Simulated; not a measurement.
**Pb: the effect of functional**

The system is Pb.

```
Pb
1.0
     0.00000    3.43900    3.43900
     3.43900    0.00000    3.43900
     3.43900    3.43900    0.00000
Pb
2
Direct
  0.25000 0.25000 0.25000
  0.00000 0.00000 0.00000
```

This isn't the form of Pb at room conditions, which is fcc.

Alike in all runs:

| Item | Value |
| --- | --- |
| Program | unnamed code |
| Task | band structure |
| Potentials or basis | all-electron LAPW, scalar-relativistic |
| Cutoff | 231 eV (chosen from the basis error) |
| Basis error allowed | 0.001 eV/atom |
| k mesh | 7 × 7 × 7 |
| Occupations | fermi-dirac, width 0.05 eV |
| Spin | no spin polarisation |

```tsv
functional	pressure (GPa)
PBEsol	0.5
LDA	-0.7
r2SCAN	?
```

Problem. What does the run with functional r2SCAN give?

Solution. Pressure 1.1 GPa.

Runs at the PBE level aren't shown here.

Time and hardware: 3 timed runs behind this (inputs of 2 atoms) needed 26 to 31 s of wall time each, on one thread of Arm Neoverse V1. The hosts were shared with other jobs. The program was a development build.
